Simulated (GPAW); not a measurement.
# TePd (P6_3/mmc) in GPAW: further runs

The runs below take TePd through relaxation of cell and atoms, with PBEsol+D3(BJ)+ATM, PBEsol+D4.

All numbers are computed with GPAW 26.7.0; they aren't measurements. Logs are shortened: lines on timing, memory, paths and dates and some standing lists are left out, and cuts for length are marked. The log counts tension as positive stress, the text compression.

### Step 1. The crystal as given

Symmetry: P6_3/mmc, No. 194, hexagonal system. The conventional cell has a = 4.152 Å, b = 4.152 Å, c = 5.672 Å, α = 90.00°, β = 90.00°, γ = 120.00°. Around Te (site symmetry -6m2) lie 6 Pd at 2.79 Å. Pd (site symmetry -3m) has 6 Te at 2.79 Å and 2 Pd at 2.84 Å as nearest neighbours.

### Step 2. Relaxation of cell and atoms, PBEsol+D3(BJ)+ATM

run.py

```python
from ase import Atoms
from ase.calculators.mixing import SumCalculator
from ase.filters import FrechetCellFilter
from ase.io import write
from ase.optimize import BFGS
from dftd3.ase import DFTD3
from gpaw import GPAW, PW, setup_paths

setup_paths.insert(0, '.')

atoms = Atoms(['Te', 'Te', 'Pd', 'Pd'],
              cell=[[4.1521, 0.0, 0.0],
                    [-2.07605, 3.5958240791, 0.0],
                    [0.0, 0.0, 5.6719]],
              scaled_positions=[[0.6666666667, 0.3333333333, 0.75],
                                [0.3333333333, 0.6666666667, 0.25],
                                [0.0, 0.0, 0.5],
                                [0.0, 0.0, 0.0]],
              pbc=True)

calc = GPAW(mode=PW(600),
            xc='PBEsol',
            kpts={'size': (5, 5, 3), 'gamma': True},
            occupations={'name': 'fermi-dirac', 'width': 0.05},
            nbands=39,
            convergence={'density': 1e-05, 'forces': 0.0001},
            maxiter=150,
            txt='gpaw.txt')
atoms.calc = SumCalculator([calc, DFTD3(damping='d3bj', params_tweaks=dict(method='pbesol', atm=True))])
opt = BFGS(FrechetCellFilter(atoms), trajectory='relax.traj', logfile='-')
done = opt.run(fmax=0.02, steps=60)
calc.write('gs.gpw')
write('result.traj', atoms)
print('Converged:', done)
print('Cell:', atoms.cell.cellpar().round(4))
print('Volume:', round(atoms.get_volume(), 4))
print(atoms.get_scaled_positions().round(5))
```

Potentials or basis: PAW data sets generated in the run's folder for this functional, pw.

The run is started by

```
> gpaw-setup -f PBEsol Pd Te
> OMP_NUM_THREADS=1 python run.py
```

gpaw.txt:

```text
__  _  _
 | _ |_)|_||  |
 |__||  | ||/\| - 26.7.0

Input parameters:
  mode=PW(ecut=600.0),
  convergence={'density': 1e-05, 'forces': 0.0001},
  kpts=MonkhorstPack(size=(5, 5, 3), gamma=True),
  maxiter=150,
  nbands=39,
  occupations=Occupations(name='fermi-dirac', width=0.05),
  xc=XC(name='PBEsol')

Diagonalizing LCAO Hamiltonian
Converting LCAO to pw mode

             Te

       PdTe

       Pd

Atoms  # Å, Bohr magnetons
|   | symbol |         x |        y |        z |    initial magnetic moments |
|---|--------|-----------|----------|----------|-----------------------------|
| 0 |     Te |  2.076050 | 1.198608 | 4.253925 | ( 0.0000,  0.0000,  0.0000) |
| 1 |     Te | -0.000000 | 2.397216 | 1.417975 | ( 0.0000,  0.0000,  0.0000) |
| 2 |     Pd |  0.000000 | 0.000000 | 2.835950 | ( 0.0000,  0.0000,  0.0000) |
| 3 |     Pd |  0.000000 | 0.000000 | 0.000000 | ( 0.0000,  0.0000,  0.0000) |

Unit cell  # Å
| periodic |         x |        y |        z |  lengths |     angles |
|----------|-----------|----------|----------|----------|------------|
|      yes |  4.152100 | 0.000000 | 0.000000 | 4.152100 |  90.000000 |
|      yes | -2.076050 | 3.595824 | 0.000000 | 4.152100 |  90.000000 |
|      yes |  0.000000 | 0.000000 | 5.671900 | 5.671900 | 120.000000 |

Number of symmetries: 12
Symmetry operations  # r_c * U_cc + t_c -> r_c
|    | kind |            matrix            |
|----|------|------------------------------|
|  0 |  σ   |  1, 1, 0,  0,-1, 0,  0, 0, 1 |
|  1 |  S6  |  1, 1, 0, -1, 0, 0,  0, 0,-1 |
|  2 |  E   |  1, 0, 0,  0, 1, 0,  0, 0, 1 |
|  3 |  C2  |  1, 0, 0, -1,-1, 0,  0, 0,-1 |
|  4 |  C2  |  0, 1, 0,  1, 0, 0,  0, 0,-1 |
|  5 |  C3  |  0, 1, 0, -1,-1, 0,  0, 0, 1 |
|  6 |  S6  |  0,-1, 0,  1, 1, 0,  0, 0,-1 |
|  7 |  σ   |  0,-1, 0, -1, 0, 0,  0, 0, 1 |
|  8 |  σ   | -1, 0, 0,  1, 1, 0,  0, 0, 1 |
|  9 |  i   | -1, 0, 0,  0,-1, 0,  0, 0,-1 |
| 10 |  C3  | -1,-1, 0,  1, 0, 0,  0, 0, 1 |
| 11 |  C2  | -1,-1, 0,  0, 1, 0,  0, 0,-1 |
[... 188 lines left out ...]
|         27 |        13.982 |     0.000 |
|         28 |        16.958 |     0.000 |
|        ... |               |           |
|         38 |        20.708 |     0.000 |

No gap
No difference between direct/indirect transitions

Stress tensor  # eV/Ang^3
|        x |         y |         z |
|----------|-----------|-----------|
| 0.006050 |  0.000000 |  0.000000 |
| 0.000000 |  0.006050 | -0.000000 |
| 0.000000 | -0.000000 |  0.011634 |

Forces  # eV/Ang
|       x |       y |        z |
|---------|---------|----------|
| 0.00000 | 0.00000 |  0.00001 |  # Te   0
| 0.00000 | 0.00000 | -0.00001 |  # Te   1
| 0.00000 | 0.00000 |  0.00000 |  # Pd   2
| 0.00000 | 0.00000 |  0.00000 |  # Pd   3

Interpolating wave functions to new cell

             Te

       PdTe

       Pd

Atoms  # Å, Bohr magnetons
|   | symbol |         x |         y |         z |    initial magnetic moments |
|---|--------|-----------|-----------|-----------|-----------------------------|
| 0 |     Te |  2.071757 |  1.196129 |  4.243288 | ( 0.0000,  0.0000,  0.0000) |
| 1 |     Te | -0.000000 |  2.392259 |  1.414429 | ( 0.0000,  0.0000,  0.0000) |
| 2 |     Pd | -0.000000 | -0.000000 |  2.828859 | ( 0.0000,  0.0000,  0.0000) |
| 3 |     Pd |  0.000000 | -0.000000 | -0.000000 | ( 0.0000,  0.0000,  0.0000) |

Unit cell  # Å
| periodic |         x |        y |         z |  lengths |     angles |
|----------|-----------|----------|-----------|----------|------------|
|      yes |  4.143514 | 0.000000 | -0.000000 | 4.143514 |  90.000000 |
|      yes | -2.071757 | 3.588388 |  0.000000 | 4.143514 |  90.000000 |
|      yes | -0.000000 | 0.000000 |  5.657717 | 5.657717 | 120.000000 |
[... 211 lines left out ...]
Stress tensor  # eV/Ang^3
|         x |         y |         z |
|-----------|-----------|-----------|
|  0.001428 | -0.000000 |  0.000000 |
| -0.000000 |  0.001428 | -0.000000 |
|  0.000000 | -0.000000 |  0.006949 |

Forces  # eV/Ang
|        x |       y |        z |
|----------|---------|----------|
|  0.00000 | 0.00000 | -0.00001 |  # Te   0
| -0.00000 | 0.00000 |  0.00001 |  # Te   1
| -0.00000 | 0.00000 |  0.00000 |  # Pd   2
|  0.00000 | 0.00000 |  0.00000 |  # Pd   3

Interpolating wave functions to new cell

             Te

       PdTe
[... 1233 lines left out ...]
       PdTe

       Pd

Atoms  # Å, Bohr magnetons
|   | symbol |         x |        y |         z |    initial magnetic moments |
|---|--------|-----------|----------|-----------|-----------------------------|
| 0 |     Te |  2.056095 | 1.187087 |  4.165410 | ( 0.0000,  0.0000,  0.0000) |
| 1 |     Te | -0.000000 | 2.374174 |  1.388469 | ( 0.0000,  0.0000,  0.0000) |
| 2 |     Pd |  0.000000 | 0.000000 |  2.776939 | ( 0.0000,  0.0000,  0.0000) |
| 3 |     Pd |  0.000000 | 0.000000 | -0.000000 | ( 0.0000,  0.0000,  0.0000) |

Unit cell  # Å
| periodic |         x |         y |         z |  lengths |     angles |
|----------|-----------|-----------|-----------|----------|------------|
|      yes |  4.112190 |  0.000000 |  0.000000 | 4.112190 |  90.000000 |
|      yes | -2.056095 |  3.561261 | -0.000000 | 4.112190 |  90.000000 |
|      yes |  0.000000 | -0.000000 |  5.553879 | 5.553879 | 120.000000 |
[... 216 lines left out ...]
Forces  # eV/Ang
|        x |        y |        z |
|----------|----------|----------|
| -0.00000 |  0.00000 | -0.00002 |  # Te   0
|  0.00000 | -0.00000 |  0.00002 |  # Te   1
| -0.00000 | -0.00000 |  0.00000 |  # Pd   2
|  0.00000 |  0.00000 |  0.00000 |  # Pd   3

# Writing to gs.gpw (mode='')
```

It took 2.9 min on 1 thread of Arm Neoverse V2, shared host; peak memory 0.24 GiB.

Results:

```
Free energy                            : -19.9492 eV
Relaxed volume                         : 20.33 Å³/atom
Relaxed cell                           : a = 4.112 Å, b = 4.112 Å, c = 5.554 Å, α = 90.00°, β = 90.00°, γ = 120.00°
Space group after relaxing (to 0.05 Å) : P6_3/mmc (No. 194)
Energy gained by relaxing              : 13.4 meV/atom
Ionic steps                            : 8
Pressure after relaxing                : 0.0 GPa
Band gap on the k mesh                 : none (metal or under the smearing width)
Dispersion energy per atom             : -0.511 eV
```

The path:
```
step  energy change (eV)  largest force (eV/Å)  pressure (GPa)  volume (Å³)
   1              0.0000                0.0000           -4.69        84.68
   2             -0.0155                0.0000           -3.99        84.12
   3             -0.0526                0.0000            0.34        81.11
   4             -0.0528                0.0000            0.02        81.31
   5             -0.0529                0.0000           -0.04        81.34
   6             -0.0535                0.0000           -0.22        81.46
   7             -0.0537                0.0000           -0.15        81.41
   8             -0.0538                0.0000           -0.03        81.33
```

Final structure:
```
Te Pd
1.0
     4.11219    0.00000    0.00000
    -2.05609    3.56126    0.00000
     0.00000    0.00000    5.55388
Te Pd
2 2
Direct
  0.66667 0.33333 0.75000
  0.33333 0.66667 0.25000
  0.00000 0.00000 0.50000
  0.00000 0.00000 0.00000
```

Caveat: the k mesh is coarse (spacing up to 0.37 Å⁻¹), so the values aren't converged; the real-space grid changes only in steps as the cell moves; pairwise dispersion overbinds metals, which lowers pressure and volume.

### Step 3. Relaxation of cell and atoms, PBEsol+D4

run.py, as its differences from that of step 2:

```diff
@@ -5,3 +5,3 @@
 from ase.optimize import BFGS
-from dftd3.ase import DFTD3
+from dftd4.ase import DFTD4
 from gpaw import GPAW, PW, setup_paths
@@ -28,3 +28,3 @@
             txt='gpaw.txt')
-atoms.calc = SumCalculator([calc, DFTD3(damping='d3bj', params_tweaks=dict(method='pbesol', atm=True))])
+atoms.calc = SumCalculator([calc, DFTD4(method='pbesol')])
 opt = BFGS(FrechetCellFilter(atoms), trajectory='relax.traj', logfile='-')
```

Potentials or basis: PAW data sets generated in the run's folder for this functional, pw.

The run is started by

```
> gpaw-setup -f PBEsol Pd Te
> OMP_NUM_THREADS=1 python run.py
```

It took 4.7 min on 1 thread of Arm Neoverse V2, shared host; peak memory 0.3 GiB.

Results (log left out):

| Property | Result |
| --- | --- |
| Free energy | -19.2039 eV |
| Relaxed volume | 20.55 Å³/atom |
| Relaxed cell | a = 4.126 Å, b = 4.126 Å, c = 5.575 Å, α = 90.00°, β = 90.00°, γ = 120.00° |
| Space group after relaxing (to 0.05 Å) | P6_3/mmc (No. 194) |
| Energy gained by relaxing | 7.6 meV/atom |
| Ionic steps | 8 |
| Pressure after relaxing | -0.1 GPa |
| Band gap on the k mesh | none (metal or under the smearing width) |
| Dispersion energy per atom | -0.321 eV |

The path:
```csv
step,energy change (eV),largest force (eV/Å),pressure (GPa),volume (Å³)
1,0.0000,0.0000,-3.49,84.68
2,-0.0086,0.0000,-2.96,84.27
3,-0.0296,0.0000,0.20,82.02
4,-0.0297,0.0000,0.04,82.12
5,-0.0298,0.0000,-0.07,82.20
6,-0.0302,0.0000,-0.22,82.29
7,-0.0305,0.0000,-0.20,82.28
8,-0.0306,0.0000,-0.07,82.19
```

Final structure:
```
CELL_PARAMETERS angstrom
4.12593 0.00000 0.00000
-2.06297 3.57316 0.00000
0.00000 0.00000 5.57522
ATOMIC_POSITIONS crystal
Te 0.66667 0.33333 0.75000
Te 0.33333 0.66667 0.25000
Pd 0.00000 0.00000 0.50000
Pd 0.00000 0.00000 0.00000
```

Levels at points of the mesh, in eV from the Fermi level:
```csv
k point,band 20,band 21,band 22,band 23,band 24,band 25
"(0.00, 0.00, 0.00)",-1.32,-0.34,0.39,1.69,1.69,2.02
```

Caveat: the k mesh is coarse (spacing up to 0.37 Å⁻¹), so the values aren't converged; the real-space grid changes only in steps as the cell moves; pairwise dispersion overbinds metals, which lowers pressure and volume.
